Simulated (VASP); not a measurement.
# SiGe (P6_3mc) in VASP: further runs

Runs on SiGe. Level: PBEsol. Tasks: single point.

Everything below comes from runs of VASP 6.6.1. Logs are shortened: lines on timing, memory, paths and dates and some standing lists are left out, and cuts for length are marked.

### 1 The structure

Symmetry: P6_3mc, No. 186, hexagonal system. Conventional cell: a = 3.904 Å, b = 3.904 Å, c = 6.451 Å, α = 90.00°, β = 90.00°, γ = 120.00°. Si (site symmetry 3m) is surrounded by 4 Ge at 2.40 to 2.41 Å. Ge (site symmetry 3m) is surrounded by 4 Si at 2.40 to 2.41 Å.

The cell comes from a database or a generator and needn't be the stable form of this composition.

### 2 Single point, PBEsol (strained and moved within the space group)

Input file INCAR:

```
ALGO = Normal
EDIFF = 1E-6
ENCUT = 520
GGA = PS
ISIF = 2
ISMEAR = 0
LASPH = True
LCHARG = False
LREAL = False
LWAVE = False
NBANDS = 26
NELM = 100
PREC = Accurate
SIGMA = 0.05
```

Input file KPOINTS:

```
k-points
0
Gamma
  12 12 6
```

Input file POSCAR:

```
SiGe
1.0
    3.8045754344      0.0000000000      0.0000000000
   -1.9022877172      3.2948589768      0.0000000000
    0.0000000000      0.0000000000      6.4792954609
Si Ge
2 2
Direct
    0.6666666700      0.3333333300      0.8792575982
    0.3333333300      0.6666666700      0.3792575982
    0.6666666700      0.3333333300      0.4957414018
    0.3333333300      0.6666666700     -0.0042585982
```

Potentials or basis: VASP PAW PBE potentials, release 64 (Si, Ge_d).

The run is started by

```
$ cat potpaw_PBE.64/Si/POTCAR potpaw_PBE.64/Ge_d/POTCAR > POTCAR
$ mpirun -np 1 vasp_std > vasp.out
```

OUTCAR:

```text
EDIFF = 1E-6
   ENCUT = 520
   GGA = PS
   ISIF = 2
   ISMEAR = 0
   LASPH = True
   LREAL = False
   NELM = 100
   PREC = Accurate

 ion  position               nearest neighbor table
   1  0.667  0.333  0.879-   4 2.32   4 2.32   4 2.32   3 2.48
   2  0.333  0.667  0.379-   3 2.32   3 2.32   3 2.32   4 2.48
   3  0.667  0.333  0.496-   2 2.32   2 2.32   2 2.32   1 2.48
   4  0.333  0.667  0.996-   1 2.32   1 2.32   1 2.32   2 2.48

  LATTYP: Found a hexagonal cell.
 ALAT       =     3.8045754344
 C/A-ratio  =     1.7030272031

  Lattice vectors:

 A1 = (   3.8045754344,   0.0000000000,   0.0000000000)
 A2 = (  -1.9022877172,   3.2948589768,   0.0000000000)
 A3 = (   0.0000000000,   0.0000000000,   6.4792954609)

Analysis of symmetry for initial positions (statically):
=====================================================================
 Subroutine PRICEL returns:
 Original cell was already a primitive cell.

 Routine SETGRP: Setting up the symmetry group for a
 hexagonal supercell.

 Subroutine GETGRP returns: Found 12 space group operations
 (whereof  6 operations were pure point group operations)
 out of a pool of 24 trial point group operations.

The static configuration has the point symmetry C_3v.
 The point group associated with its full space group is C_6v.

Analysis of symmetry for dynamics (positions and initial velocities):
=====================================================================
 Subroutine PRICEL returns:
 Original cell was already a primitive cell.

 Routine SETGRP: Setting up the symmetry group for a
 hexagonal supercell.

 Subroutine GETGRP returns: Found 12 space group operations
 (whereof  6 operations were pure point group operations)
 out of a pool of 24 trial point group operations.

The dynamic configuration has the point symmetry C_3v.
 The point group associated with its full space group is C_6v.

 Subroutine INISYM returns: Found 12 space group operations
 (whereof  6 operations are pure point group operations),
 and found     1 'primitive' translations

----------------------------------------------------------------------------------------

                                     Primitive cell

  volume of cell :      81.2215

  direct lattice vectors                    reciprocal lattice vectors
     3.804575434  0.000000000  0.000000000     0.262841417  0.151751563  0.000000000
    -1.902287717  3.294858977  0.000000000     0.000000000  0.303503126  0.000000000
     0.000000000  0.000000000  6.479295461     0.000000000  0.000000000  0.154337768

  length of vectors
     3.804575434  3.804575434  6.479295461     0.303503126  0.303503126  0.154337768

  position of ions in fractional coordinates (direct lattice)
     0.666666670  0.333333330  0.879257598
     0.333333330  0.666666670  0.379257598
     0.666666670  0.333333330  0.495741402
     0.333333330  0.666666670  0.995741402

  ion indices of the primitive-cell ions
   primitive index   ion index
                 1           1
                 2           2
                 3           3
                 4           4

----------------------------------------------------------------------------------------

 KPOINTS: k-points

Automatic generation of k-mesh.
 Grid dimensions read from file:
 generate k-points for:   12   12    6

 Generating k-lattice:

  Cartesian coordinates                     Fractional coordinates (reciprocal lattice)
     0.021903451  0.012645964  0.000000000     0.083333333 -0.000000000  0.000000000
     0.000000000  0.025291927  0.000000000     0.000000000  0.083333333  0.000000000
     0.000000000  0.000000000  0.025722961     0.000000000  0.000000000  0.166666667

  Length of vectors
     0.025291927  0.025291927  0.025722961

  Shift w.r.t. Gamma in fractional coordinates (k-lattice)
     0.000000000  0.000000000  0.000000000

 Subroutine IBZKPT returns following result:
 ===========================================

 Found     76 irreducible k-points:

 Following reciprocal coordinates:
            Coordinates               Weight
  0.000000  0.000000  0.000000      1.000000
  0.083333  0.000000  0.000000      6.000000
  0.166667  0.000000  0.000000      6.000000
  0.250000  0.000000  0.000000      6.000000
  0.333333  0.000000  0.000000      6.000000
  0.416667  0.000000  0.000000      6.000000
[... 16 lines left out ...]
  0.250000  0.000000  0.166667     12.000000
  0.333333  0.000000  0.166667     12.000000
 [... further k-points ...]
   k-points           NKPTS =     76   k-points in BZ     NKDIM =     76   number of bands    NBANDS=     26
   number of dos      NEDOS =    301   number of ions     NIONS =      4
   total plane-waves  NPLWV =  37632
   dimension x,y,z NGX =    28 NGY =   28 NGZ =   48
   dimension x,y,z NGXF=    56 NGYF=   56 NGZF=   96
   ions per type =               2   2
   NGX,Y,Z   is equivalent  to a cutoff of  12.23, 12.23, 12.32 a.u.
   NGXF,Y,Z  is equivalent  to a cutoff of  24.47, 24.47, 24.63 a.u.
 SYSTEM =  unknown system
   PREC   = accura    normal or accurate (medium, high low for compatibility)
   ISTART =      0    job   : 0-new  1-cont  2-samecut
   ICHARG =      2    charge: 1-file 2-atom 10-const
   ISPIN  =      1    spin polarized calculation?
   LNONCOLLINEAR =      F non collinear calculations
   LSORBIT =      F    spin-orbit coupling
   LASPH  =      T    aspherical Exc in radial PAW
   ENCUT  =  520.0 eV  38.22 Ry    6.18 a.u.   7.07  7.07 12.05*2*pi/ulx,y,z
   NELM   =    100;   NELMIN=  2; NELMDL= -5     # of ELM steps
   EDIFF  = 0.1E-05   stopping-criterion for ELM
   LREAL  =      F    real-space projection
   EDIFFG = 0.1E-04   stopping-criterion for IOM
   NSW    =      0    number of steps for IOM
   IBRION =     -1    ionic relax: 0-MD 1-quasi-New 2-CG
   NFREE  =      0    steps in history (QN), initial steepest desc. (CG)
   ISIF   =      2    stress and relaxation
   ISYM   =      2    0-nonsym 1-usesym 2-fastsym
   POTIM  = 0.5000    time-step for ionic-motion
   TEBEG  =    0.0;   TEEND  =   0.0 temperature during run
   PSTRESS=    0.0 pullay stress
   NELECT =      36.0000    total number of electrons
   NUPDOWN=      -1.0000    fix difference up-down
   EMIN   =  10.00;   EMAX   =-10.00  energy-range for DOS
   EFERMI =   0.00;   METHOD = LEGACY
   ISMEAR =     0;   SIGMA  =   0.05  broadening in eV -4-tet -1-fermi 0-gaus
   EFERMI_NEDOS =   21; number of points for ismear=-14 and -15
   IALGO  =     38    algorithm
   IMIX   =      4    mixing-type and parameters
     AMIX     =   0.40;   BMIX     =  1.00
     AMIX_MAG =   1.60;   BMIX_MAG =  1.00
  volume/ion in A,a.u.               =      20.31       137.03
  Fermi-wavevector in a.u.,A,eV,Ry     =   1.248203  2.358763 21.198040  1.558012
  Thomas-Fermi vector in A             =   2.382301
   LORBIT       =      0    0 simple, 1 ext, 2 COOP (PROOUT), +10 PAW based schemes
   GGA     = PS    functional components
   LHFCALC =     F    Hartree Fock is set to
   AEXX    =    0.0000 exact exchange contribution
   IVDW    =     0    specifies the selected vdW correction
   LEPSILON=     F    determine dielectric tensor
   LRPA    =     F    only Hartree local field effects (RPA)
 non-spin polarized calculation
 Gauss-broadening in eV      SIGMA  =   0.05
  energy-cutoff  :      520.00
  volume of cell :       81.22
 maximum number of plane-waves:      2202
   NGX = 15   NGY = 15   NGZ = 25

 number of electron      36.0000036 magnetization

 Free energy of the ion-electron system (eV)
  ---------------------------------------------------
  ext. energy  EPLUGINS =         0.00000000
  ---------------------------------------------------
  free energy    TOTEN  =       -21.09748425 eV

  energy without entropy =      -21.09748425  energy(sigma->0) =      -21.09748425

 E-fermi :   6.1503     XC(G=0): -10.0729

 val. band max:        5.9613959374   @ k =   0.0000   0.0000   0.0000
 cond. band min:       6.3541030043   @ k =   0.5000   0.0000   0.0000
 fundamental gap:      0.3927070669
 Fermi energy:         6.1503494454

 k-point     1 :       0.0000    0.0000    0.0000
  band No.  band energies     occupation
      1     -18.5658      2.00000
      2     -18.5658      2.00000
      3     -18.5631      2.00000
      4     -18.5631      2.00000
      5     -18.5631      2.00000
      6     -18.5630      2.00000
[... 18 lines left out ...]
     25      10.2402      0.00000
     26      12.6806      0.00000

 k-point     2 :       0.0833    0.0000    0.0000
  band No.  band energies     occupation
      1     -18.5661      2.00000
      2     -18.5653      2.00000
      3     -18.5649      2.00000
      4     -18.5625      2.00000
      5     -18.5624      2.00000
      6     -18.5609      2.00000
[... 18 lines left out ...]
     25      10.5792      0.00000
     26      12.0514      0.00000

 k-point     3 :       0.1667    0.0000    0.0000
  band No.  band energies     occupation
      1     -18.5674      2.00000
      2     -18.5663      2.00000
      3     -18.5639      2.00000
      4     -18.5610      2.00000
      5     -18.5607      2.00000
      6     -18.5583      2.00000
[... 18 lines left out ...]
     25      11.4580      0.00000
     26      11.4746      0.00000

 k-point     4 :       0.2500    0.0000    0.0000
  band No.  band energies     occupation
      1     -18.5694      2.00000
      2     -18.5674      2.00000
      3     -18.5621      2.00000
      4     -18.5590      2.00000
      5     -18.5585      2.00000
      6     -18.5555      2.00000
[... 18 lines left out ...]
     25      12.6231      0.00000
     26      12.7005      0.00000
[... 496 lines left out ...]
      1     -18.5674      2.00000
      2     -18.5664      2.00000
      3     -18.5637      2.00000
      4     -18.5609      2.00000
      5     -18.5608      2.00000
      6     -18.5585      2.00000
[... 18 lines left out ...]
     25      11.2926      0.00000
     26      11.6189      0.00000

 k-point    23 :       0.2500    0.0000    0.1667
  band No.  band energies     occupation
      1     -18.5693      2.00000
      2     -18.5676      2.00000
      3     -18.5619      2.00000
      4     -18.5588      2.00000
      5     -18.5587      2.00000
      6     -18.5557      2.00000
[... 18 lines left out ...]
     25      12.4293      0.00000
     26      12.4855      0.00000

 k-point    24 :       0.3333    0.0000    0.1667
  band No.  band energies     occupation
      1     -18.5710      2.00000
      2     -18.5688      2.00000
      3     -18.5603      2.00000
      4     -18.5567      2.00000
      5     -18.5567      2.00000
      6     -18.5533      2.00000
[... 18 lines left out ...]
     25      13.3403      0.00000
     26      13.6420      0.00000

 [... further k-points ...]

------------------------ aborting loop because EDIFF is reached ----------------------------------------

  FORCE on cell =-STRESS in cart. coord.  units (eV):
  Direction    XX          YY          ZZ          XY          YZ          ZX
  --------------------------------------------------------------------------------------
  -------------------------------------------------------------------------------------
  Total        4.0389174      4.0389174     -1.1581331      0.0000000     -0.0000000      0.0000000
  in kB       79.6718197     79.6718197    -22.8453720      0.0000000     -0.0000000      0.0000000
  external PRESSURE =      45.4994225 kB  Pullay stress =       0.0000000 kB

 VOLUME and BASIS-vectors are now :
 -----------------------------------------------------------------------------
  energy-cutoff  :      520.00
  volume of cell :       81.22
      direct lattice vectors                 reciprocal lattice vectors
     3.804575434  0.000000000  0.000000000     0.262841417  0.151751563  0.000000000
    -1.902287717  3.294858977  0.000000000     0.000000000  0.303503126  0.000000000
     0.000000000  0.000000000  6.479295461     0.000000000  0.000000000  0.154337768

 POSITION                                       TOTAL-FORCE (eV/Angst)
 -----------------------------------------------------------------------------------
      1.90229      1.09829      5.69697         0.000000     -0.000000     -1.015598
     -0.00000      2.19657      2.45732         0.000000      0.000000     -1.015598
      1.90229      1.09829      3.21206        -0.000000      0.000000      1.015598
     -0.00000      2.19657      6.45170         0.000000      0.000000      1.015598
 -----------------------------------------------------------------------------------
    total drift:                                0.000000     -0.000002     -0.002272

  FREE ENERGIE OF THE ION-ELECTRON SYSTEM (eV)
  ---------------------------------------------------
  free  energy   TOTEN  =       -21.0974842538 eV

  energy  without entropy=      -21.0974842538  energy(sigma->0) =      -21.09748425
```

Wall time 65 s (1 thread of Intel Xeon 6975P-C (Granite Rapids), shared host); peak memory 0.27 GiB.

Results:

| Item | Value |
| --- | --- |
| Free energy | -21.0975 eV |
| Pressure | 4.5 GPa |
| Largest force | 1.016 eV/Å |
| Band gap on the k mesh | 0.39 eV, indirect (least direct gap 0.81 eV) |

Forces on the atoms (eV/Å):
```
Si   0.000  0.000 -1.016
Si   0.000  0.000 -1.016
Ge   0.000  0.000  1.016
Ge   0.000  0.000  1.016
```

Caveat: the PAW data sets were made with another functional, which shifts forces and pressure a little. A k mesh can miss the band edges.

### 3 Single point, PBEsol (strained and moved within a subgroup)

Input file INCAR:

```
SYSTEM = SiGe
PREC = Accurate
ENCUT = 520
EDIFF = 1E-6
ISMEAR = 0
SIGMA = 0.05
LREAL = .False.
LASPH = .True.
NELM = 100
ALGO = Normal
ISIF = 2
LWAVE = .False.
LCHARG = .False.
GGA = PS
NBANDS = 26
```

Input file KPOINTS:

```
regular mesh
0
Gamma
  12 12 6
  0 0 0
```

Input file POSCAR:

```
SiGe
1.0
    3.9524370051      0.0000000000      0.0000000000
   -1.9762185025      3.4229108532      0.0000000000
    0.0000000000      0.0000000000      6.9171101031
Si Ge
2 2
Direct
    0.6666666700      0.3333333300      0.8709727333
    0.3333333300      0.6666666700      0.3821837666
    0.6666666700      0.3333333300      0.4964051464
    0.3333333300      0.6666666700      0.0004363537
```

Potentials or basis: VASP PAW PBE potentials, release 64 (Si, Ge_d).

The run is started by

```
$ cat potpaw_PBE.64/Si/POTCAR potpaw_PBE.64/Ge_d/POTCAR > POTCAR
$ mpirun -np 1 vasp_std > vasp.out
```

It took 2.2 min on 1 thread of Intel Xeon 6975P-C (Granite Rapids), shared host; peak memory 0.33 GiB.

The run converged. Its results:

```
Free energy            : -20.9410 eV
Pressure               : -5.7 GPa
Largest force          : 0.860 eV/Å
Band gap on the k mesh : 0.23 eV, direct
```

Forces on the atoms (eV/Å):
```
Si   0.000  0.000 -0.036
Si   0.000  0.000 -0.860
Ge   0.000  0.000  0.679
Ge   0.000  0.000  0.216
```

Stress tensor (GPa, compression positive):
```
 -2.87   0.00   0.00
  0.00  -2.87   0.00
  0.00   0.00 -11.50
```

Levels at points of the mesh, in eV from the valence-band top:
```
           k point  band 14  band 15  band 16  band 17  band 18  band 19  band 20  band 21  band 22  band 23
(0.00, 0.00, 0.00)    -1.19    -1.19    -0.17     0.00     0.00     0.23     0.63     2.33     2.42     2.42
(0.50, 0.00, 0.00)    -6.38    -4.11    -2.72    -2.47    -1.48     0.70     1.56     3.25     3.30     3.72
(0.00, 0.00, 0.50)    -4.36    -0.88    -0.88    -0.50    -0.50     1.07     1.47     3.12     3.12     3.34
(0.50, 0.00, 0.50)    -7.12    -2.46    -2.38    -2.35    -2.00     0.50     0.58     1.66     1.94     5.59
```

Caveat: the PAW data sets were made with another functional, which shifts forces and pressure a little.

### 4 Single point, PBEsol (strained and moved within a subgroup)

Input file INCAR:

```
SYSTEM = SiGe
PREC = Accurate ; ENCUT = 520
EDIFF = 1E-6 ; ISMEAR = 0
SIGMA = 0.05 ; LREAL = .False.
LASPH = .True. ; NELM = 60
ALGO = Normal ; ISIF = 2
LWAVE = .False. ; LCHARG = .True.
GGA = PS ; LELF = .True.
LVHAR = .True. ; NBANDS = 26
```

Input file KPOINTS:

```
Automatic mesh
0
Gamma
  12 12 6
  0 0 0
```

Input file POSCAR:

```
SiGe
1.0
    3.7414014124      0.0650091141     -0.0236609749
   -1.8144011619      3.5497356972      0.0738107065
   -0.0390917450      0.1182428524      6.3255087941
Si Ge
2 2
Direct
    0.7540428526      0.3926379752      0.8691797519
    0.2642106585      0.6704284766      0.3647260290
    0.6445766135      0.3307160353      0.4997858720
    0.3371683968      0.6062145555      0.0163063471
```

The run is started by

```
$ cat potpaw_PBE.64/Si/POTCAR potpaw_PBE.64/Ge_d/POTCAR > POTCAR
$ mpirun -np 1 vasp_std > vasp.out
```

It took 5.5 min on 1 thread of Intel Xeon 6975P-C (Granite Rapids), shared host; peak memory 0.8 GiB.

The run converged. Its results:

- Free energy: -20.0229 eV
- Pressure: 3.9 GPa
- Largest force: 2.687 eV/Å
- Band gap on the k mesh: none (metal or under the smearing width)

Forces in eV/Å, atoms in the order of the input:
```
Si  -1.519 -2.141 -0.572
Si   1.629  0.818  1.335
Ge  -1.546 -0.669 -0.194
Ge   1.436  1.992 -0.569
```

Stress tensor (GPa, compression positive):
```
10.86  3.56 -0.37
 3.56 -6.22  0.77
-0.37  0.77  7.18
```

Levels at points of the mesh, in eV from the Fermi level:
| k point | band 16 | band 17 | band 18 | band 19 | band 20 | band 21 |
| --- | --- | --- | --- | --- | --- | --- |
| (0.00, 0.00, 0.00) | -0.78 | -0.39 | -0.15 | 1.23 | 1.58 | 1.70 |
| (0.50, 0.00, 0.00) | -3.88 | -2.78 | -0.90 | 0.56 | 2.36 | 2.69 |
| (0.00, 0.50, 0.00) | -2.77 | -2.68 | -1.06 | 0.87 | 2.17 | 2.70 |
| (0.50, 0.50, 0.00) | -3.67 | -3.03 | -1.19 | -0.47 | 1.31 | 2.70 |
| (0.00, 0.00, 0.50) | -1.45 | -0.40 | 0.16 | 0.45 | 1.08 | 2.33 |
| (0.50, 0.00, 0.50) | -2.52 | -2.28 | -1.38 | 0.29 | 0.54 | 1.85 |
| (0.00, 0.50, 0.50) | -2.82 | -2.32 | -1.69 | 0.97 | 1.28 | 1.67 |
| (0.50, 0.50, 0.50) | -2.82 | -2.71 | -1.56 | -0.10 | 0.18 | 1.48 |

Caveat: the PAW data sets were made with another functional, which shifts forces and pressure a little.

[end of part 1 of 2]
